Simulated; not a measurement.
Ge3N4: ¹⁴N nuclear quadrupole resonance

Cell: a structure deposited in the COD, atoms as given.

```cif
data_structure
_symmetry_space_group_name_H-M 'P 1'
_symmetry_Int_Tables_number 1
_cell_length_a 5.9454
_cell_length_b 5.9454
_cell_length_c 5.9454
_cell_angle_alpha 109.471
_cell_angle_beta 109.471
_cell_angle_gamma 109.471
_cell_volume 161.78
loop_
_atom_site_label
_atom_site_type_symbol
_atom_site_fract_x
_atom_site_fract_y
_atom_site_fract_z
_atom_site_occupancy
Ge1 Ge 0.25000 0.12500 0.87500 1
Ge2 Ge 0.87500 0.25000 0.12500 1
Ge3 Ge 0.75000 0.37500 0.62500 1
Ge4 Ge 0.62500 0.75000 0.37500 1
Ge5 Ge 0.12500 0.87500 0.25000 1
Ge6 Ge 0.37500 0.62500 0.75000 1
N7 N 0.55520 0.55520 0.55520 1
N8 N 0.44480 0.50000 0.00000 1
N9 N 0.50000 0.00000 0.94480 1
N10 N 0.00000 0.44480 0.50000 1
N11 N 0.94480 0.50000 0.00000 1
N12 N 0.05520 0.05520 0.05520 1
N13 N 0.00000 0.94480 0.50000 1
N14 N 0.50000 0.00000 0.44480 1
```

Sites (sets of like atoms) are named by element and the number of their first atom in this list.

Method: Kohn–Sham DFT, PBE, plane waves and PAW, scalar-relativistic, 420 eV cutoff, Γ-centred 6×6×6 k-points, Fermi–Dirac smearing 0.02 eV.

¹⁴N: I = 1, Q = 20.44 mb (year-2017 value). Static lattice, zero field.

Problem. Predict the zero-field ¹⁴N lines of each site.

Solution. For I = 1 the lines are ν± = (3/4)|C_Q|(1 ± η/3) and ν₀ = |C_Q|η/2.

| site | atoms | V_zz (10²¹ V/m²) | C_Q (MHz) | η | line frequencies (MHz) |
| --- | --- | --- | --- | --- | --- |
| N | 7, 8, 9, 10, 11, 12, … | -8.73 | -4.31 | 0.00 | 3.24 |

An axis of threefold or higher order runs through N, so V_zz lies along it and η is zero.

Hardware: 4 threads of Arm Neoverse V1 (aarch64; 8 cores open to the job, memory cap 8.0 GiB, no GPU), a shared host with a load of 0.5 a core. Wall time 8.7 s, CPU time 32 s, peak memory 0.62 GiB.
